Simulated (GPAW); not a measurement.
A run of GPAW 26.7.0 is set up as follows.

Contents of run.py:

```python
from ase import Atoms
from ase.calculators.mixing import SumCalculator
from ase.filters import FrechetCellFilter
from ase.io import write
from ase.optimize import BFGS
from dftd3.ase import DFTD3
from gpaw import GPAW, PW, setup_paths

setup_paths.insert(0, '.')

atoms = Atoms(['Ti', 'Ti', 'P', 'P'],
              cell=[[4.2339101657, 0.0, 0.0],
                    [-2.1169550828, 3.6666737608, 0.0],
                    [0.0, 0.0, 4.870924]],
              scaled_positions=[[0.3333333333, 0.6666666667, 0.25],
                                [0.6666666667, 0.3333333333, 0.75],
                                [0.6666666667, 0.3333333333, 0.25],
                                [0.3333333333, 0.6666666667, 0.75]],
              pbc=True)

calc = GPAW(mode=PW(600),
            xc='PBEsol',
            kpts={'size': (5, 5, 4), 'gamma': True},
            occupations={'name': 'fermi-dirac', 'width': 0.05},
            nbands=33,
            convergence={'density': 1e-05, 'forces': 0.0001},
            maxiter=150,
            txt='gpaw.txt')
atoms.calc = SumCalculator([calc, DFTD3(method='pbesol', damping='d3zero')])
opt = BFGS(FrechetCellFilter(atoms), trajectory='relax.traj', logfile='-')
done = opt.run(fmax=0.02, steps=60)
calc.write('gs.gpw')
write('result.traj', atoms)
print('Converged:', done)
print('Cell:', atoms.cell.cellpar().round(4))
print('Volume:', round(atoms.get_volume(), 4))
print(atoms.get_scaled_positions().round(5))
```

Potentials or basis: PAW data sets generated in the run's folder for this functional, pw.

Launch:

```sh
$ gpaw-setup -f PBEsol P Ti
$ OMP_NUM_THREADS=1 python run.py
```

Q: What does it give for the space group after relaxing (to 0.05 Å)?

A: P6_3/mmc (No. 194).

Q: Predict the relaxed volume.

A: 17.93 Å³/atom.

Q: Predict the band gap on the k mesh.

A: None (metal or under the smearing width).

Step by step:
```csv
step,energy change (eV),largest force (eV/Å),pressure (GPa),volume (Å³)
1,0.0000,0.0000,-5.55,75.62
2,-0.0160,0.0000,-4.88,75.09
3,-0.0618,0.0000,0.30,71.52
4,-0.0627,0.0000,0.00,71.70
5,-0.0629,0.0000,-0.05,71.73
6,-0.0631,0.0000,-0.09,71.74
```

Caveat: the real-space grid changes only in steps as the cell moves; pairwise dispersion overbinds metals, which lowers pressure and volume.

Timing: the PBEsol+D3 cell relaxation behind this (4 atoms in its input) took 2.3 min (wall time) on one thread of Arm Neoverse V1. The host was shared with other jobs, which can slow a run.
